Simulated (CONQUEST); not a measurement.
LaBiSe2O under changes of volume

One of the cells (25.614 Å³/atom); the others are scaled copies at fixed shape and fractional positions:

```
CELL_PARAMETERS angstrom
4.15404 0.00000 0.00000
0.00000 4.15404 0.00000
0.00000 0.00000 14.84367
ATOMIC_POSITIONS crystal
Bi 0.00000 0.50000 0.36734
Bi 0.50000 0.00000 0.63266
La 0.00000 0.50000 0.91834
La 0.50000 0.00000 0.08167
Se 0.00000 0.50000 0.60668
Se 0.50000 0.00000 0.39332
Se 0.00000 0.50000 0.18844
Se 0.50000 0.00000 0.81156
O 0.50000 0.50000 0.00000
O 0.00000 0.00000 0.00000
```

The cell comes from a database or a generator and needn't be the stable form of this composition.

```yaml
Program: CONQUEST 1.3
Functional: PBE
Potentials_or_basis: PseudoDojo NC PBE, SZP, grid of 48 × 48 × 160 points
k_mesh: 7 × 7 × 2
Occupations: fermi-dirac, width 0.05 eV
Spin: no spin polarisation
```

```csv
volume (Å³/atom),energy over the lowest point (meV/atom),pressure (GPa),gap on the mesh (eV),largest force (eV/Å)
24.077,?,?,?,?
24.590,57.51,8.2,0.82,1.904
25.102,34.74,6.1,0.78,1.583
25.614,18.11,4.3,0.74,1.288
26.127,7.17,2.6,0.70,1.011
26.639,1.31,1.1,0.67,0.766
27.151,0.00,-0.2,0.64,0.534
```

**Question.** What does the run at 24.077 Å³/atom give?

**Answer.** Energy over the lowest point 87.18 meV/atom; pressure 10.4 GPa; gap on the mesh 0.86 eV; largest force 2.231 eV/Å.

Worked out: A Birch-Murnaghan fit of order 3 (a polynomial in V^(-2/3)) to the other rows has its minimum at 27.05 Å³/atom with B0 = V·E''(V) = 70 GPa and B' = 4.3 at fixed shape and positions, which overstates the stiffness. It gives 87.30 meV/atom at 24.077 Å³/atom, against the run's 87.18, and -dE/dV = 10.5 GPa, against 10.4. A straight line through the other rows of the gap, of slope -1.83 eV per unit of ln V, extrapolates to 0.86 eV, against the run's 0.86.

Energies are extrapolated to zero smearing.

Caveats: the atomic basis is small; spin-orbit coupling is left out, which as a rule narrows the gap of such compounds by several tenths of an eV; an odd mesh through Γ misses points on the zone boundary, where band edges often lie; the basis of atomic orbitals isn't converged, which shifts pressures, moduli and gaps; forces of over 1 eV/Å show positions far from the minimum, so gaps and moduli don't describe the material at rest (some runs).

Timing: 7 timed runs behind this (PBE equation of state) needed 3.9 to 5.3 min of wall time each (median 4.4 min), on one thread of Intel Xeon 6975P-C (Granite Rapids). Launch command: `OMP_NUM_THREADS=1 Conquest`. The hosts were shared with other jobs.
